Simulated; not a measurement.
**Na2AlZnF7, one structure, two calculations**

Cell: a computed structure from the Materials Project (it need not be an observed phase).

```cif
data_Na2AlZnF7
_symmetry_space_group_name_H-M 'Imma'
_symmetry_Int_Tables_number 74
_cell_length_a 7.2037
_cell_length_b 10.2790
_cell_length_c 7.4789
_cell_angle_alpha 90.000
_cell_angle_beta 90.000
_cell_angle_gamma 90.000
loop_
_atom_site_label
_atom_site_type_symbol
_atom_site_symmetry_multiplicity
_atom_site_Wyckoff_symbol
_atom_site_fract_x
_atom_site_fract_y
_atom_site_fract_z
Na1 Na 4 a 0.0000 0.0000 0.0000
Na2 Na 4 c 0.2500 0.2500 0.2500
Al Al 4 b 0.0000 0.0000 0.5000
Zn Zn 4 d 0.2500 0.2500 0.7500
F9 F 16 j 0.8152 0.3885 0.5639
F10 F 8 h 0.5000 0.4172 0.2213
F16 F 4 e 0.5000 0.7500 0.3738
```

One atom of each set is listed; the run and its k-mesh use a cell of 22 atoms with edges of 7.31, 7.31, 7.31 Å.

First run. All values are calculated (DFT, PBE, plane waves and PAW, scalar-relativistic, 420 eV cutoff, Γ-centred 5×5×5 k-points, Fermi–Dirac smearing 0.02 eV), not measured.

| site | V_zz (10²¹ V/m²) | η |
| --- | --- | --- |
| Na1 | -1.33 | 0.33 |
| Na2 | 0.84 | 0.09 |
| Al | 0.55 | 0.25 |
| Zn | -2.20 | 0.08 |
| F9 | 8.35 | 0.41 |
| F10 | 6.77 | 0.07 |
| F16 | 6.44 | 0.66 |

Second run. The same atoms and settings, except that the functional is r2SCAN and the cutoff is 500 eV.

Task: What does the second run give?

Result: 

```json
{"site": "Na1", "V_zz": "-1.43", "η": "0.31", "change of V_zz": "-0.10"}
{"site": "Na2", "V_zz": "0.89", "η": "0.08", "change of V_zz": "+0.05"}
{"site": "Al", "V_zz": "0.56", "η": "0.28", "change of V_zz": "+0.01"}
{"site": "Zn", "V_zz": "-2.25", "η": "0.09", "change of V_zz": "-0.05"}
{"site": "F9", "V_zz": "8.00", "η": "0.41", "change of V_zz": "-0.35"}
{"site": "F10", "V_zz": "6.66", "η": "0.07", "change of V_zz": "-0.11"}
{"site": "F16", "V_zz": "5.82", "η": "0.70", "change of V_zz": "-0.62"}
```

The largest change of V_zz is on F16, from 6.44 to 5.82. In per cent, |V_zz| changes by +5 to +8 on Na, +1 on Al, +3 on Zn, -10 to -2 on F (all sites that start above 0.5).

For the second run: At this cell the principal stresses reach 5 GPa in size with r2SCAN, which can matter for small gradients. The largest force is 0.3 eV/Å, so the atoms aren't at the calculated equilibrium and relaxing them would move these values. With these PAW files V_zz is typically within 2 to 3 % of all-electron values, but misses above 10 % occur on Al, Zn.

Cost: of two timed runs behind this (inputs of 22 atoms), the shorter took 63 s of wall time and the longer 2 min, on one thread of Intel Xeon Platinum 8488C (Sapphire Rapids). Launch command: `dft run input.yaml --threads 1 --pin off --max-ram 2560MiB --backend cpu --events-out ev --progress --plain --runs-dir out`. The hosts were shared, and the program was a development build.
